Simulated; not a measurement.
# YN: a trigonal deformation path

The task here is to estimate one member of a computed series from the others.

Method: DFT PBE, scalar-relativistic, plane waves, PAW.

## The starting structure

It takes space group Fm-3m (No. 225, cubic). The conventional cell has a = 4.877 Å, b = 4.877 Å, c = 4.877 Å, α = 90.00°, β = 90.00°, γ = 90.00°. Y (site symmetry m-3m) has 6 N at 2.44 Å in its first shell of neighbours. N (site symmetry m-3m) has 6 Y at 2.44 Å in its first shell of neighbours.

Coordinates:

```
Y N
1.0
     0.00000    2.43850    2.43850
     2.43850    0.00000    2.43850
     2.43850    2.43850    0.00000
Y N
1 1
Direct
  0.00000 0.00000 0.00000
  0.50000 0.50000 0.50000
```

No relaxation comes first: the listed cell is the starting point.

## The reference cell

The reference gives a free energy of -4236.0764 eV, pressure 2.92 GPa, largest force 0.000 eV/Å and gap on the mesh 0.18 eV. It was computed beforehand with the settings of the runs below.

The first run:

At fixed volume and fractional coordinates, lengths along (0.577, 0.577, 0.577) are scaled against those across it; ρ is that ratio over its starting value.

File input.yaml:

```yaml
crystal:
  lattice:
    - [-1.0241058267, 2.0482116534, 2.0482116534]
    - [2.0482116534, -1.0241058267, 2.0482116534]
    - [2.0482116534, 2.0482116534, -1.0241058267]
  atoms:
    - { symbol: "Y", position: [0.0, 0.0, 0.0] }
    - { symbol: "N", position: [0.5, 0.5, 0.5] }
basis:
  ecutwfc: 420
kpoints:
  mp_grid: { grid: [14, 14, 14] }
hamiltonian:
  xc: pbe
scf:
  occupations: { method: gaussian, width: 0.03 }
output:
  forces: true
  stress: true
  eigenvalues: true
```

Run with:

```sh
> dft run input.yaml --threads 1 --pin off --max-ram 2560MiB --backend cpu --events-out ev --progress --plain --runs-dir out
```

Among the steps run: At ρ = 0.500; ρ = 2.000; Point ρ = 0.710; Point ρ = 1.410; ρ = 0.600; At ρ = 0.850; ρ = 1.200; Point ρ = 1.700; At ρ = 0.930; ρ = 1.080.

One of the session's tables, all rows but one given; the rest of the session is left out.

| ρ | ΔE (meV/atom) | pressure (GPa) |
| --- | --- | --- |
| 0.500 | 964.6 | -9.5 |
| 0.600 | 821.3 | -6.8 |
| 0.710 | 531.4 | -2.1 |
| 0.850 | ? | ? |
| 0.930 | 36.7 | 2.7 |
| 1.000 | 0.0 | 2.9 |
| 1.080 | 48.1 | 2.7 |
| 1.200 | 291.4 | 1.7 |
| 1.410 | 1083.0 | 0.6 |
| 1.700 | 2305.3 | 2.8 |
| 2.000 | 3244.3 | 7.5 |

Estimate the missing values for ρ = 0.850.

Worked estimate for «ΔE (meV/atom)». A straight line through the neighbours (0.710, 531.4) and (0.930, 36.7) gives 531.4 + (36.7 − 531.4) × (0.850 − 0.710) / (0.930 − 0.710) = 216.6; a parabola fitted to 4 rows on both sides gives 196.8.

The run gave: ΔE (meV/atom): 163.4; pressure (GPa): 1.7. In «ΔE (meV/atom)» the line misses by +53.2 and the parabola by +33.4.

Cost: 11 of the runs behind this (PBE single point; inputs of 2 atoms) needed 2.9 to 8 s of wall time each (median 6.5 s), on one thread of Arm Neoverse V1. The hosts were shared, and the program was a development build.
